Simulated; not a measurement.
Crystal: Li3Sb.

```
CELL_PARAMETERS angstrom
0.00000 3.27246 3.27246
3.27246 0.00000 3.27246
3.27246 3.27246 0.00000
ATOMIC_POSITIONS crystal
Sb 0.00000 0.00000 0.00000
Li 0.25000 0.25000 0.25000
Li 0.75000 0.75000 0.75000
Li 0.50000 0.50000 0.50000
```

The cell comes from a database or a generator and needn't be the stable form of this composition.

Base run:

```yaml
Program: an electronic-structure code
Functional: PBE0
Potentials_or_basis: built-in PAW
Cutoff: 420 eV
Density_cutoff: 1680 eV
k_mesh: 6 × 6 × 6
Occupations: fixed
Spin: no spin polarisation
```

Its results: band gap on the k mesh 1.81 eV, indirect (least direct gap 3.65 eV).

Q: The run is repeated on the same cell with these changes: functional from PBE0 to HSE06; level from pbe0 to hse06. What comes out?

A: Band gap on the k mesh 1.20 eV, indirect (least direct gap 3.04 eV).

Caveats: spin-orbit coupling is left out, which moves the levels of the heavy elements.

Not every run made on this cell is shown here.

Wall time of the runs with 4 atoms in the input: HSE06 band structure, 40 s; PBE0 band structure, 45 s. They ran on one NVIDIA H100 GPU, with 2 threads of AMD EPYC 7R13 (Zen 3). The times give a sense of scale, and aren't a controlled comparison. The hosts were shared, so the times are rough. The program was a development build.
